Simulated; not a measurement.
Crystal: Te2Mo.

```
CELL_PARAMETERS angstrom
6.34645 0.00000 0.00000
0.00000 3.49422 0.00000
-0.54903 0.00000 14.85616
ATOMIC_POSITIONS crystal
Te 0.06309 0.50000 0.40139
Te 0.93626 0.00000 0.59892
Te 0.56720 0.00000 0.36206
Te 0.43254 0.50000 0.63827
Te 0.09105 0.00000 0.13792
Te 0.90945 0.50000 0.86175
Te 0.58109 0.50000 0.09855
Te 0.41935 0.00000 0.90115
Mo 0.31969 0.00000 0.50683
Mo 0.67978 0.50000 0.49352
Mo 0.18149 0.50000 0.00653
Mo 0.81900 0.00000 0.99309
```

The cell is a database's computed one.

| Property | Result |
| --- | --- |
| Program | unnamed code |
| Task | relaxation of cell and atoms |
| Functional | BLYP |
| Potentials or basis | built-in PAW |
| Cutoff | 420 eV (not typed: the program's choice for these potentials) |
| k mesh | 3 × 6 × 2 |
| Occupations | fermi-dirac, width 0.05 eV |
| Spin | no spin polarisation |

At the start: volume 27.45 Å³/atom.

Problem. Where does the relaxation end?

Solution. It ends after 20 steps and the volume is 40.47 Å³/atom (+47.4 %); space group P2_1/m (No. 11, to 0.05 Å).

The path:
| step | energy change (eV) | largest force (eV/Å) | volume (Å³) |
| --- | --- | --- | --- |
| 1 | 0.0000 | 0.6758 | 329.45 |
| 2 | -0.0872 | 1.0444 | 373.11 |
| 3 | -0.4794 | 0.1663 | 375.52 |
| 4 | -0.5495 | 0.0393 | 386.15 |
| 5 | -0.5585 | 0.0311 | 394.85 |
| 6 | -0.5587 | 0.0037 | 395.04 |
| 7 | -0.5857 | 0.0042 | 395.04 |
| 8 | -0.6007 | 0.0116 | 405.27 |
| 9 | -0.6164 | 0.0746 | 422.09 |
| 10 | -0.6238 | 0.0154 | 433.51 |
| 11 | -0.6248 | 0.0095 | 437.29 |
| 12 | -0.6244 | 0.0080 | 443.53 |
| 13 | -0.6248 | 0.0037 | 441.69 |
| 14 | -0.6371 | 0.0037 | 441.69 |
| 15 | -0.6410 | 0.0159 | 449.69 |
| 16 | -0.6458 | 0.0622 | 466.72 |
| 17 | -0.6447 | 0.1455 | 484.34 |
| 18 | -0.6435 | 0.0680 | 495.62 |
| 19 | -0.6485 | 0.0030 | 485.61 |
| 20 | -0.6563 | 0.0030 | 485.61 |

Final structure:
```cif
data_structure
_symmetry_space_group_name_H-M 'P 1'
_symmetry_Int_Tables_number 1
_cell_length_a 6.4988
_cell_length_b 3.5925
_cell_length_c 20.8010
_cell_angle_alpha 90.000
_cell_angle_beta 90.568
_cell_angle_gamma 90.000
_cell_volume 485.61
loop_
_atom_site_label
_atom_site_type_symbol
_atom_site_fract_x
_atom_site_fract_y
_atom_site_fract_z
_atom_site_occupancy
Te1 Te 0.07079 0.50000 0.42796 1
Te2 Te 0.92882 0.00000 0.57191 1
Te3 Te 0.57874 0.00000 0.40039 1
Te4 Te 0.42087 0.50000 0.59949 1
Te5 Te 0.08543 0.00000 0.09961 1
Te6 Te 0.91497 0.50000 0.90051 1
Te7 Te 0.57575 0.50000 0.07204 1
Te8 Te 0.42465 0.00000 0.92809 1
Mo1 Mo 0.31927 0.00000 0.50454 1
Mo2 Mo 0.68033 0.50000 0.49533 1
Mo3 Mo 0.18103 0.50000 0.00467 1
Mo4 Mo 0.81937 0.00000 0.99546 1
```

Caveat: the volume moved by over 15 %; the plane-wave basis is chosen anew once the cell has moved, so the energies of steps on either side of that aren't comparable; this functional lacks dispersion, which binds the layers, so the pressure and a relaxed spacing across them are unreliable, and here the layers came unbound; the PAW data sets come from PBE, with cores solved anew for the run's functional, which leaves a small shift of forces and pressure.

A run of the BLYP cell relaxation behind this (12 atoms in its input) took 8.1 min of wall time on 4 threads of AMD EPYC 7R43 (Zen 3), with a peak memory of 1.8 GiB. Command: `dft run input.yaml --threads 4 --pin off --max-ram 11264MiB --backend cpu --events-out ev --progress --plain --runs-dir out`. The host was shared, and the program was a development build.
